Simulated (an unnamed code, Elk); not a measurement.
unnamed-code LAPW against Elk on PaO

```xyz
2
Lattice="0.0000 2.4613 2.4613 2.4613 0.0000 2.4613 2.4613 2.4613 0.0000" Properties=species:S:1:pos:R:3 pbc="T T T"
Pa    2.4613    2.4613    2.4613
O     0.0000    0.0000    0.0000
```

Atom numbers follow the list: Pa1, O2.

The cell is COD entry 1537781, as deposited and not checked against the literature; nothing was relaxed.

Semilocal functionals without a Hubbard term describe localised f shells poorly; where the shell is localised, the real material differs.

Spin–orbit coupling is left out, though it moves levels of the heavy atoms by tenths of an eV or more.

All numbers are computed: DFT, PBE, all-electron LAPW, scalar-relativistic (unnamed code); DFT, PBE, all-electron APW+lo, Dirac cores, scalar-relativistic bands (Elk 11.2.3 with local patches).

For LAPW: a Γ-centred 11×11×11 k mesh, Fermi–Dirac smearing of 0.01 eV, basis error target 0.25 meV/atom, no spin polarisation. Elk uses a Γ-centred 10×10×10 k mesh, Fermi–Dirac smearing of 0.0136 eV, R·Kmax = 8 on the mean sphere radius, lmax = 10.

Levels are in eV from the Fermi level of each run, named by the unnamed code's filling and matched by band index.

(1) Give the gap or its absence and band levels at some symmetry points as each program finds them.

(2) How closely do the listed levels (all under 8 eV) agree, and where least?

## Answers

(1) Gap: none: with an odd electron count and no spin polarisation the bands can't all be full, a metal in this set-up (spin order or a larger cell could open a gap).
```tsv
quantity	unnamed code	Elk	difference
third level below zero at Γ (0.000, 0.000, 0.000)	-6.349	-6.406	-0.057
highest filled level at Γ (0.000, 0.000, 0.000)	-0.913	-0.931	-0.018
lowest empty level at Γ (0.000, 0.000, 0.000)	0.039	0.023	-0.016
third level below zero at K (0.375, 0.375, 0.750)	-6.427	-6.475	-0.048
highest filled level at K (0.375, 0.375, 0.750)	-2.185	-2.217	-0.032
lowest empty level at K (0.375, 0.375, 0.750)	0.118	0.121	+0.003
third empty level at K (0.375, 0.375, 0.750)	0.607	0.657	+0.050
third level below zero at X (0.500, 0.000, 0.500)	-5.591	-5.653	-0.062
highest filled level at X (0.500, 0.000, 0.500)	-3.752	-3.761	-0.009
lowest empty level at X (0.500, 0.000, 0.500)	0.270	0.285	+0.015
third empty level at X (0.500, 0.000, 0.500)	0.768	0.838	+0.070
```

(2) On average within 35 meV; the largest difference is 70 meV, for the third empty level at X (0.500, 0.000, 0.500). Mesh, smearing or basis can differ between the runs, so the differences give a measure of numerical error and don't rank the programs.

Wall times with 2 atoms in the input: unnamed code, 70 s, on one thread (processor not recorded). Time covers all that its run computed. The unnamed code was a development build.
